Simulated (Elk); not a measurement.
Crystal: Ce.

```
Ce
1.0
    -1.94330    1.94330    1.94330
     1.94330   -1.94330    1.94330
     1.94330    1.94330   -1.94330
Ce
1
Direct
  0.00000 0.00000 0.00000
```

This isn't the form of Ce at room conditions, which is fcc.

Base run:

```yaml
Program: Elk 11.2.3 (patched build)
Functional: PBEsol
Potentials_or_basis: APW+lo
rgkmax: 8
k_mesh: 10 × 10 × 10
Occupations: fermi-dirac, width 0.05 eV
Spin: collinear spin, ferromagnetic start
Seed_fields_in_the_spheres: "[1.0] a.u."
```

Its results: net moment 0.80 μB per cell; site moments Ce +0.64 μB.

The run is repeated on the same cell with these changes: spin from collinear spin, ferromagnetic start to collinear spin, ferromagnetic start, spin-orbit coupling; tasks from [0, 21] to [0, 21, 33, 43, 53, 73]. What comes out?

Net moment 0.66 μB per cell; site moments Ce +0.54 μB.

Caveats: no other magnetic states were tried; the magnetic or orbital state may not be the lowest; some core charge leaks from the spheres.

Wall-clock times: PBEsol band structure, 43 s; PBEsol band structure with spin-orbit coupling, 3.4 min. They ran on 4 threads of Arm Neoverse V1. Launch command: `OMP_NUM_THREADS=4 elk`. Each time covers all that its run computed. The hosts were shared with other jobs.
